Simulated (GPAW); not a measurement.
Input of a GPAW 26.7.0 run:

run.py

```python
from ase import Atoms
from ase.calculators.mixing import SumCalculator
from ase.filters import FrechetCellFilter
from ase.io import write
from ase.optimize import BFGS
from dftd4.ase import DFTD4
from gpaw import GPAW, PW, setup_paths

setup_paths.insert(0, '.')

atoms = Atoms(['Ti', 'Ti', 'Ti', 'Si'],
              cell=[[0.0, 3.144356, 3.144356],
                    [3.144356, 0.0, 3.144356],
                    [3.144356, 3.144356, 0.0]],
              scaled_positions=[[0.0, 0.0, 0.0],
                                [0.25, 0.25, 0.25],
                                [0.75, 0.75, 0.75],
                                [0.5, 0.5, 0.5]],
              pbc=True)

calc = GPAW(mode=PW(600),
            xc='PBEsol',
            kpts={'size': (7, 7, 7), 'gamma': True},
            occupations={'name': 'fermi-dirac', 'width': 0.05},
            nbands=38,
            convergence={'density': 1e-05, 'forces': 0.0001},
            maxiter=150,
            txt='gpaw.txt')
atoms.calc = SumCalculator([calc, DFTD4(method='pbesol')])
opt = BFGS(FrechetCellFilter(atoms), trajectory='relax.traj', logfile='-')
done = opt.run(fmax=0.02, steps=60)
calc.write('gs.gpw')
write('result.traj', atoms)
print('Converged:', done)
print('Cell:', atoms.cell.cellpar().round(4))
print('Volume:', round(atoms.get_volume(), 4))
print(atoms.get_scaled_positions().round(5))
```

Potentials or basis: PAW data sets generated in the run's folder for this functional, pw.

The run is started by

```sh
$ gpaw-setup -f PBEsol Si Ti
$ OMP_NUM_THREADS=1 python run.py
```

Task: What does it give for the relaxed cell?

Result: a = 4.373 Å, b = 4.373 Å, c = 4.373 Å, α = 60.00°, β = 60.00°, γ = 60.00°.

Task: What does it give for the band gap on the k mesh?

Result: None (metal or under the smearing width).

Task: Estimate the relaxed volume.

Result: 14.79 Å³/atom.

Step by step:
| step | energy change (eV) | largest force (eV/Å) | pressure (GPa) | volume (Å³) |
| --- | --- | --- | --- | --- |
| 1 | 0.0000 | 0.0000 | -6.73 | 62.18 |
| 2 | -0.0154 | 0.0000 | -5.87 | 61.74 |
| 3 | -0.0524 | 0.0000 | 0.33 | 59.01 |
| 4 | -0.0534 | 0.0000 | -0.01 | 59.14 |

Caveat: the real-space grid changes only in steps as the cell moves; pairwise dispersion overbinds metals, which lowers pressure and volume.

The PBEsol+D4 cell relaxation behind this (4 atoms in its input) needed 4.2 min of wall time on one thread of Arm Neoverse V2. The host was shared, so the time is rough.
